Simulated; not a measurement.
A run of the program:

The input input.yaml:

```yaml
crystal:
  lattice:
    - [0.0, 3.085, 3.085]
    - [3.085, 0.0, 3.085]
    - [3.085, 3.085, 0.0]
  atoms:
    - { symbol: Tb, position: [0.5, 0.5, 0.5], spin: 6.0, spin_axis: [0.0, 0.0, 1.0] }
    - { symbol: Sb, position: [0.0, 0.0, 0.0] }
kpoints:
  mp_grid: { grid: [6, 6, 6] }
  band_path:
    path:
      - [0.0, 0.0, 0.0]
      - [0.5, 0.0, 0.5]
      - [0.5, 0.25, 0.75]
      - [0.375, 0.375, 0.75]
      - [0.0, 0.0, 0.0]
      - [0.5, 0.5, 0.5]
      - [0.625, 0.25, 0.625]
      - [0.5, 0.25, 0.75]
    npoints: 12
scf:
  occupations: { method: fermi_dirac, width: 0.05 }
hamiltonian:
  xc: pbesol
  pseudopotentials: { kind: all_electron, lapw: { basis_error: 0.001 } }
magnetization:
  noncollinear: true
  spin_orbit: true
output:
  forces: true
  stress: true
  eigenvalues: true
```

Potentials or basis: all-electron LAPW, relativistic spinors.

Launch:

```sh
$ dft run input.yaml --threads 2 --pin off --max-ram 6144MiB --backend cpu --events-out ev --progress --plain --runs-dir out
```

Hardware: 2 threads of Intel(R) Xeon(R) Platinum 8259CL CPU @ 2.50GHz (Skylake/Cascade Lake), with other jobs on the host.

Q: How long does it take, and how much memory?

A: Wall time 2.8 min on 2 threads of Intel(R) Xeon(R) Platinum 8259CL CPU @ 2.50GHz (Skylake/Cascade Lake), on a shared host, peak memory 0.81 GiB. Counts: scf iterations 23, plane waves 411, k points 30, bands 70.
